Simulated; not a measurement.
The system is LaN.

```xyz
4
Lattice="4.4585 0.0000 0.0000 0.0000 4.4585 0.0000 0.0000 0.0000 3.7561" Properties=species:S:1:pos:R:3 pbc="T T T"
La    0.0000    2.2292    2.7739
La    2.2292    0.0000    0.9822
N     0.0000    0.0000    0.0000
N     2.2292    2.2292    0.0000
```

The cell comes from a database or a generator and needn't be the stable form of this composition.

Program: an electronic-structure code. Alike in all runs: potentials or basis built-in PAW; no spin polarisation; cell as given.

Question: Order these runs on this cell by their band gap on the k mesh, lowest first.
A. level r2SCAN; k mesh 6 × 6 × 8; cutoff (eV) 500; smearing fixed; level r2scan; run kind scf
B. level PBEsol+U; U La f U = 2 eV; k mesh 6 × 6 × 7; cutoff (eV) 420; smearing fermi-dirac 0.05 eV; hubbard projectors ortho-atomic (the default); double counting fll (the default)
C. level HSE06; k mesh 4 × 4 × 6; cutoff (eV) 420; smearing fixed; level hse06; run kind scf
D. level PBEsol+U; U La f U = 8 eV; k mesh 6 × 6 × 7; cutoff (eV) 420; smearing fermi-dirac 0.05 eV; hubbard projectors ortho-atomic (the default); double counting fll (the default)
E. level PBE0; k mesh 4 × 4 × 6; cutoff (eV) 420; smearing fixed; level pbe0; run kind scf

Answer: D (1.25 eV), B (1.49 eV), A (2.01 eV), C (2.44 eV), E (3.14 eV).

Caveats: spin-orbit coupling is left out, which moves the levels of the heavy elements; the magnetic or orbital state may not be the lowest (some runs); odd divisions of the mesh miss points on the zone boundary, where band edges often lie, so the gap on the mesh can be too wide (some runs); the density of states is complete only up to the lowest level of the last band computed (some runs).

A k mesh can miss the band edges.

Not every run made on this cell is shown here.

Cost: 5 timed runs behind this (inputs of 4 atoms) took 4.9 to 94 s of wall time each (median 34 s), on 1 to 2 threads of AMD EPYC 7R13 (Zen 3) or Intel Xeon at 2.3 GHz, plus one NVIDIA H100 GPU for 2 of the runs. Of these: r2SCAN band structure, 4.9 s on 2 threads; HSE06 band structure, 71 s on one NVIDIA H100 GPU, with 2 threads; PBE0 band structure, 94 s on one NVIDIA H100 GPU, with 2 threads. Each time covers all that its run computed. The hosts were shared, and the program was a development build.
